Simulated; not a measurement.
## Ca2CuCl2O2 under changes of volume

One of the cells (15.987 Å³/atom); the others are scaled copies at fixed shape and fractional positions:

```
Cu Ca Cl O
1.0
    -1.93300    1.93300    7.48750
     1.93300   -1.93300    7.48750
     1.93300    1.93300   -7.48750
Cu Ca Cl O
1 2 2 2
Direct
  0.00000 0.00000 0.00000
  0.60430 0.60430 0.00000
  0.39570 0.39570 0.00000
  0.81740 0.81740 0.00000
  0.18260 0.18260 0.00000
  0.00000 0.50000 0.50000
  0.50000 0.00000 0.50000
```

```yaml
Program: an electronic-structure code
Functional: SVWN5
Potentials_or_basis: PseudoDojo standard (LDA files)
Cutoff: 1252 eV
Density_cutoff: 5007 eV
k_mesh: 10 × 10 × 10
Occupations: fermi-dirac, width 0.025 eV
Spin: no spin polarisation
```

```tsv
volume (Å³/atom)	energy over the lowest point (meV/atom)	pressure (GPa)	largest force (eV/Å)
15.028	0.00	-1.0	0.071
15.347	4.04	-3.0	0.057
15.667	11.82	-4.8	0.147
15.987	?	?	?
16.307	36.95	-7.7	0.306
16.626	53.60	-8.9	0.376
16.946	72.58	-10.0	0.441
```

Problem. What does the run at 15.987 Å³/atom give?

Solution. Energy over the lowest point 22.91 meV/atom; pressure -6.3 GPa; largest force 0.230 eV/Å.

Worked out: A Birch-Murnaghan fit of order 3 (a polynomial in V^(-2/3)) to the other rows has its minimum at 14.88 Å³/atom, just outside them, with B0 = V·E''(V) = 103 GPa and B' = 4.5 at fixed shape and positions, which overstates the stiffness. It gives 22.91 meV/atom at 15.987 Å³/atom, against the run's 22.91, and -dE/dV = -6.3 GPa, against -6.3.

Energies are extrapolated to zero smearing.

Caveats: an odd number of electrons without spin polarisation forces a metal; a magnetic or distorted state may lie lower; the run has no spin polarisation.

Timing: 7 timed runs behind this (SVWN5 single point; inputs of 7 atoms) took 30 to 45 s of wall time each (median 32 s), on 4 threads of AMD EPYC 7R43 (Zen 3). Launch command: `dft run input.yaml --threads 4 --pin off --max-ram 10240MiB --backend cpu --events-out ev --progress --plain --runs-dir out`. The hosts were shared, and the program was a development build.
